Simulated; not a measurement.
Telling polymorphs of Li₈TiS₆ apart by S-33

Computed with an electronic-structure code: DFT, PBE, plane waves and PAW, scalar-relativistic, 420 eV cutoff. Q(S-33) = -69.40 mb, I = 3/2. The cells come from the Materials Project (computed, not necessarily observed phases), with the atoms as given. Spin–orbit coupling is left out.

(1) Rank the structures by their largest S-33 |C_Q|, smallest first.
A.
Li8TiS6
Space group P6_3cm (No. 185); a = 6.8521, c = 13.3345 Å, γ = 120.00°.

```csv
site,Wyckoff,site symmetry,x,y,z
Li1,6c,..m,0.6818,0.6818,0.2660
Li2,6c,..m,0.6198,0.6198,0.6305
Li5,4b,3..,0.6667,0.3333,0.9017
Ti,2a,3.m,0.0000,0.0000,0.4984
S19,6c,..m,0.6854,0.6854,0.4502
S21,4b,3..,0.6667,0.3333,0.7164
S22,2a,3.m,0.0000,0.0000,0.6708
```
B.
Li8TiS6
Space group R-3:H (No. 148); a = 6.7206, c = 18.3070 Å, γ = 120.00°.

| site | Wyckoff | site symmetry | x | y | z |
| --- | --- | --- | --- | --- | --- |
| Li1 | 18f | 1 | 0.6499 | 0.6804 | 0.4529 |
| Li4 | 6c | 3. | 0.0000 | 0.0000 | 0.3414 |
| Ti | 3a | -3. | 0.0000 | 0.0000 | 0.0000 |
| S | 18f | 1 | 0.6460 | 0.6782 | 0.5898 |

## Answers

(1) A (2.60 MHz), B (5.60 MHz).

Cost: of two timed runs behind this (inputs of 15 to 30 atoms), the shorter took 26 s of wall time and the longer 71 s, on one thread of Arm Neoverse V1 or Arm Neoverse V2. The hosts were shared with other jobs. The program was a development build.
